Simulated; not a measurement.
# HfS2 (P-3m1): a series of runs, part 2 of 2

Earlier steps stand in the parts before.

## Step 3: Single point, PBE+D3(BJ), 21.77 Å³/atom (volume scaled by 0.94)

The input, input.yaml:

```yaml
crystal:
  lattice:
    - [3.5653644711, 0.0, 0.0]
    - [-1.7826822356, 3.0876962057, 0.0]
    - [0.0, 0.0, 5.9319448761]
  atoms:
    - { symbol: Hf, position: [0.0, 0.0, 0.0] }
    - { symbol: S, position: [0.3333333333, 0.6666666667, 0.23604795] }
    - { symbol: S, position: [0.6666666667, 0.3333333333, 0.76395205] }
kpoints:
  mp_grid: { grid: [8, 8, 5] }
scf:
  occupations: { method: tetrahedron }
hamiltonian:
  xc: pbe
  dispersion: d3bj
  pseudopotentials: { kind: all_electron, lapw: { basis_error: 0.001 } }
output:
  forces: true
  stress: true
  eigenvalues: true
```

Potentials or basis: all-electron LAPW, scalar-relativistic.

Started as:

```sh
dft run input.yaml --threads 2 --pin off --max-ram 6144MiB --backend cpu --events-out ev --progress --plain --runs-dir out
```

Wall time 21 s (2 threads of Arm Neoverse N1, shared host); peak memory 0.41 GiB.

Results (log left out):

```yaml
Free_energy: -431981.1705 eV
Pressure: 6.1 GPa
Largest_force: 1.064 eV/Å
Band_gap_on_the_k_mesh: 1.12 eV, indirect (least direct gap 1.88 eV)
```

Caveat: spin-orbit coupling is left out, which moves the levels of the heavy elements; an odd mesh through Γ misses points on the zone boundary, where band edges often lie; forces of over 1 eV/Å show positions far from the minimum, so gaps and moduli don't describe the material at rest; with tetrahedron occupations forces and stress needn't match the slope of the energy.

## Step 4: Single point, PBE+D3(BJ), 22.23 Å³/atom (volume scaled by 0.96)

Changes to input.yaml since step 3:

```diff
@@ -2,5 +2,5 @@
   lattice:
-    - [3.5653644711, 0.0, 0.0]
-    - [-1.7826822356, 3.0876962057, 0.0]
-    - [0.0, 0.0, 5.9319448761]
+    - [3.5904734989, 0.0, 0.0]
+    - [-1.7952367494, 3.1094412616, 0.0]
+    - [0.0, 0.0, 5.9737205122]
   atoms:
```

Started as:

```sh
dft run input.yaml --threads 2 --pin off --max-ram 6144MiB --backend cpu --events-out ev --progress --plain --runs-dir out
```

Wall time 21 s (2 threads of Arm Neoverse N1, shared host); peak memory 0.41 GiB.

Results (log left out):

```yaml
Free_energy: -431981.2126 eV
Pressure: 3.7 GPa
Largest_force: 0.767 eV/Å
Band_gap_on_the_k_mesh: 1.15 eV, indirect (least direct gap 1.90 eV)
```

Caveat: spin-orbit coupling is left out, which moves the levels of the heavy elements; an odd mesh through Γ misses points on the zone boundary, where band edges often lie; with tetrahedron occupations forces and stress needn't match the slope of the energy.

## Step 5: Single point, PBE+D3(BJ), 22.69 Å³/atom (volume scaled by 0.98)

Changes to input.yaml since step 4:

```diff
@@ -2,5 +2,5 @@
   lattice:
-    - [3.5904734989, 0.0, 0.0]
-    - [-1.7952367494, 3.1094412616, 0.0]
-    - [0.0, 0.0, 5.9737205122]
+    - [3.6152361676, 0.0, 0.0]
+    - [-1.8076180838, 3.1308863618, 0.0]
+    - [0.0, 0.0, 6.0149198866]
   atoms:
```

Started as:

```sh
dft run input.yaml --threads 2 --pin off --max-ram 6144MiB --backend cpu --events-out ev --progress --plain --runs-dir out
```

It took 21 s on 2 threads of Arm Neoverse N1, shared host; peak memory 0.41 GiB.

It converged, with:

```yaml
Free_energy: -431981.2348 eV
Pressure: 1.5 GPa
Largest_force: 0.490 eV/Å
Band_gap_on_the_k_mesh: 1.18 eV, indirect (least direct gap 1.91 eV)
```

Caveat: spin-orbit coupling is left out, which moves the levels of the heavy elements; an odd mesh through Γ misses points on the zone boundary, where band edges often lie; with tetrahedron occupations forces and stress needn't match the slope of the energy.

## Step 6: Single point, PBE+D3(BJ), 23.16 Å³/atom

Changes to input.yaml since step 5:

```diff
@@ -2,5 +2,5 @@
   lattice:
-    - [3.6152361676, 0.0, 0.0]
-    - [-1.8076180838, 3.1308863618, 0.0]
-    - [0.0, 0.0, 6.0149198866]
+    - [3.63966418, 0.0, 0.0]
+    - [-1.81983209, 3.1520416411, 0.0]
+    - [0.0, 0.0, 6.05556247]
   atoms:
```

Potentials or basis: all-electron LAPW, scalar-relativistic.

Started as:

```sh
dft run input.yaml --threads 2 --pin off --max-ram 6144MiB --backend cpu --events-out ev --progress --plain --runs-dir out
```

Wall time 19 s (2 threads of Arm Neoverse N1, shared host); peak memory 0.4 GiB.

Results (log left out):

* Free energy: -431981.2391 eV
* Pressure: -0.5 GPa
* Largest force: 0.233 eV/Å
* Band gap on the k mesh: 1.20 eV, indirect (least direct gap 1.92 eV)

Caveat: spin-orbit coupling is left out, which moves the levels of the heavy elements; an odd mesh through Γ misses points on the zone boundary, where band edges often lie; with tetrahedron occupations forces and stress needn't match the slope of the energy.

## Step 7: Single point, PBE+D3(BJ), 23.62 Å³/atom (volume scaled by 1.02)

Changes to input.yaml since step 6:

```diff
@@ -2,5 +2,5 @@
   lattice:
-    - [3.63966418, 0.0, 0.0]
-    - [-1.81983209, 3.1520416411, 0.0]
-    - [0.0, 0.0, 6.05556247]
+    - [3.6637686188, 0.0, 0.0]
+    - [-1.8318843094, 3.1729166974, 0.0]
+    - [0.0, 0.0, 6.0956667015]
   atoms:
```

Started as:

```sh
dft run input.yaml --threads 2 --pin off --max-ram 6144MiB --backend cpu --events-out ev --progress --plain --runs-dir out
```

Run time: 19 s. Hardware: 2 threads of Arm Neoverse N1, shared host; peak memory 0.4 GiB.

It converged, with:

```
Free energy            : -431981.2271 eV
Pressure               : -2.2 GPa
Largest force          : 0.006 eV/Å
Band gap on the k mesh : 1.22 eV, indirect (least direct gap 1.93 eV)
```

Caveat: spin-orbit coupling is left out, which moves the levels of the heavy elements; an odd mesh through Γ misses points on the zone boundary, where band edges often lie; with tetrahedron occupations forces and stress needn't match the slope of the energy.

## Step 8: Single point, PBE+D3(BJ), 24.08 Å³/atom (volume scaled by 1.04)

Changes to input.yaml since step 7:

```diff
@@ -2,5 +2,5 @@
   lattice:
-    - [3.6637686188, 0.0, 0.0]
-    - [-1.8318843094, 3.1729166974, 0.0]
-    - [0.0, 0.0, 6.0956667015]
+    - [3.6875599907, 0.0, 0.0]
+    - [-1.8437799954, 3.1935206299, 0.0]
+    - [0.0, 0.0, 6.1352500619]
   atoms:
```

Started as:

```sh
dft run input.yaml --threads 2 --pin off --max-ram 6144MiB --backend cpu --events-out ev --progress --plain --runs-dir out
```

Wall time 19 s (2 threads of Arm Neoverse N1, shared host); peak memory 0.4 GiB.

It converged, with:

| Item | Value |
| --- | --- |
| Free energy | -431981.2006 eV |
| Pressure | -3.9 GPa |
| Largest force | 0.229 eV/Å |
| Band gap on the k mesh | 1.24 eV, indirect (least direct gap 1.93 eV) |

Caveat: spin-orbit coupling is left out, which moves the levels of the heavy elements; an odd mesh through Γ misses points on the zone boundary, where band edges often lie; with tetrahedron occupations forces and stress needn't match the slope of the energy.

## Step 9: Single point, PBE+D3(BJ), 24.55 Å³/atom (volume scaled by 1.06)

Changes to input.yaml since step 8:

```diff
@@ -2,5 +2,5 @@
   lattice:
-    - [3.6875599907, 0.0, 0.0]
-    - [-1.8437799954, 3.1935206299, 0.0]
-    - [0.0, 0.0, 6.1352500619]
+    - [3.7110482672, 0.0, 0.0]
+    - [-1.8555241336, 3.2138620741, 0.0]
+    - [0.0, 0.0, 6.1743291414]
   atoms:
```

Potentials or basis: all-electron LAPW, scalar-relativistic.

Started as:

```sh
dft run input.yaml --threads 2 --pin off --max-ram 6144MiB --backend cpu --events-out ev --progress --plain --runs-dir out
```

Wall time 19 s (2 threads of Arm Neoverse N1, shared host); peak memory 0.4 GiB.

Results (log left out):

* Free energy: -431981.1607 eV
* Pressure: -5.3 GPa
* Largest force: 0.437 eV/Å
* Band gap on the k mesh: 1.26 eV, indirect (least direct gap 1.94 eV)

Caveat: spin-orbit coupling is left out, which moves the levels of the heavy elements; an odd mesh through Γ misses points on the zone boundary, where band edges often lie; with tetrahedron occupations forces and stress needn't match the slope of the energy.

## Step 10: Equation of state, PBE+D3(BJ)

Potentials or basis: all-electron LAPW, scalar-relativistic.

No new run: the results of the series are fitted here.

What came out:

```
Equilibrium volume                        : 23.04 Å³/atom
Bulk modulus at fixed shape and positions : 95 GPa
Pressure derivative of the bulk modulus   : 4.0
```

Energy against volume, from the lowest point:
```csv
volume (Å³/atom),energy (meV/atom)
21.768,22.85
22.231,8.83
22.694,1.43
23.157,0.00
23.620,3.98
24.084,12.84
24.547,26.12
```

Caveat: the cell was scaled at fixed shape and fractional positions, which overstates the stiffness of a crystal with free parameters, most of all of layers and chains; with tetrahedron occupations forces and stress needn't match the slope of the energy. Spin-orbit coupling is left out, which matters for the levels of Hf.

## Step 11: How close it comes

Step 2. Measured gap of HfS2: 1.96 eV (indirect; quoted in “Stress-Tuned Optical Transitions in Layered 1T-MX2 (M= Hf, Zr, Sn; X= S, Se) Crystals”, 2022, arxiv:2210.12074). This calculation gives 1.83 eV (-0.13 eV). Spin-orbit coupling on Hf is left out. The value is that of RPBE+U, without temperature or zero-point motion. The cell is a database's relaxed one, not the measured one, which moves gaps too.
